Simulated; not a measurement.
**Compressing Cs**

The calculation used DFT PBE, scalar-relativistic, plane waves, PAW. Run with 420 eV cutoff, 12×12×12 k-mesh, Gaussian smearing of 0.10 eV, no spin polarisation.

The relaxed crystal:

```yaml
crystal:
  lattice:
    - [-2.70552, 2.70552, 3.98975]
    - [2.70552, -2.70552, 3.98975]
    - [2.70552, 2.70552, -3.98975]
  atoms:
    - { symbol: Cs, position: [0.00000, 0.00000, 0.00000] }
```

Cell and atoms are relaxed at each pressure within the symmetry of the start, at zero temperature, so transitions that lower the symmetry aren't seen. The k-mesh given is that at zero pressure and may differ at others. a, b and c are the lengths of the cell vectors above.

| P (GPa) | V (Å³/atom) | V/V0 | a (Å) | b (Å) | c (Å) |
| --- | --- | --- | --- | --- | --- |
| 0 | 116.82 | 1.000 | 5.528 | 5.528 | 5.528 |
| 3 | 62.31 | 0.533 | 4.481 | 4.481 | 4.481 |
| 8 | 39.44 | 0.338 | 3.844 | 3.844 | 3.844 |
| 15 | 29.80 | 0.255 | 3.479 | 3.479 | 3.479 |
| 30 | 25.22 | 0.216 | 3.292 | 3.292 | 3.292 |
| 60 | 21.16 | 0.181 | 3.105 | 3.105 | 3.105 |

Q: Does the structure keep its space group?

A: No: I4/mmm (139) at 0 GPa, I4/mmm (139) at 3 GPa, I4/mmm (139) at 8 GPa, Fm-3m (225) at 15 GPa, Fm-3m (225) at 30 GPa, Fm-3m (225) at 60 GPa.

This fcc form isn't the element's structure at ambient conditions.

Time and hardware: 6 of the runs behind this needed 12 to 74 s of wall time each (median 48 s), on 1 to 4 threads of Arm Neoverse V1 (where recorded). For example: PBE cell relaxation, 12 s on 4 threads. Some hosts were shared, and the program was a development build.
